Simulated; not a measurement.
Clean, relaxed (110) surface of InAs, space group F-43m (No. 216) (top face towards +c; atoms held fixed, by place in the list: 1, 2, 3, 4):

```yaml
crystal:
  lattice:
    - [4.30449, 0.00000, 0.00000]
    - [0.00000, 6.08747, 0.00000]
    - [0.00000, 0.00000, 23.45673]
  atoms:
    - { symbol: In, position: [0.50000, 0.50000, 0.36237] }
    - { symbol: As, position: [0.00000, 0.25000, 0.36237] }
    - { symbol: In, position: [0.00000, 0.00000, 0.45412] }
    - { symbol: As, position: [0.50000, 0.75000, 0.45412] }
    - { symbol: In, position: [0.50000, 0.50694, 0.55096] }
    - { symbol: As, position: [0.00000, 0.25896, 0.54561] }
    - { symbol: In, position: [0.00000, 0.93854, 0.61842] }
    - { symbol: As, position: [0.50000, 0.72539, 0.64829] }
```

These are results of DFT PBEsol, scalar-relativistic, plane waves, PAW, not measurements. Cutoff 420 eV; k points 7×5×1 on the computed 8-atom cell (Γ-centred); Gaussian smearing, width 0.10 eV; no spin polarisation. The cell repeats along c with a dipole correction in the vacuum.

CO is adsorbed on the top face, one adsorbate per 26.2 Å², and relaxed from 2 starting sites (fractions of a and b). The adsorption energy is E(slab + adsorbate) − E(slab) − E(free adsorbate, spin-polarised where open-shell). Heights count from the highest slab atom after relaxation. Δp counts per cell along +c. Bonded neighbours lie within 1.25 times the sum of covalent radii (1.35 for H) and, on that scale, within 12 % of the closest. With the adsorbate the cell is lengthened along c to keep the vacuum.

```csv
start,ends at,E_ads (eV),height (Å),shortest contact,Δp (e·Å),whole?
"top (As) at (0.50, 0.73)",not bound,-0.04,3.29,,,
"hollow (As-As-In) at (0.00, 0.46), 0.8 Å under the top layer","(0.00, 0.17), 1 bonded neighbour (In)",-0.25,1.49,C–In 2.52 Å,+0.092,yes
```

Among the sites tried, the lowest end comes from the hollow (As-As-In) at (0.00, 0.46), 0.8 Å under the top layer start; other sites may lie lower.

Each end is the local minimum or symmetric point that its start leads to. The slab is only 6.5 Å thick, so the energies aren't converged with thickness.

Wall times, where recorded: PBEsol cell relaxation (2 atoms), 39 s on one thread; PBEsol relaxation (4 runs, 2 to 10 atoms), 26 s to 8.1 min each on 1 to 4 threads. They ran on AMD EPYC 9R45 (Zen 5) or Intel Xeon Platinum 8259CL (Skylake/Cascade Lake), where recorded. Launch command of the longest: `dft run input.yaml --threads 2 --pin off --max-ram 5120MiB --backend cpu --events-out ev --progress --plain --runs-dir out`. The times give a sense of scale, and aren't a controlled comparison. Some hosts were shared with other jobs. The program was a development build.
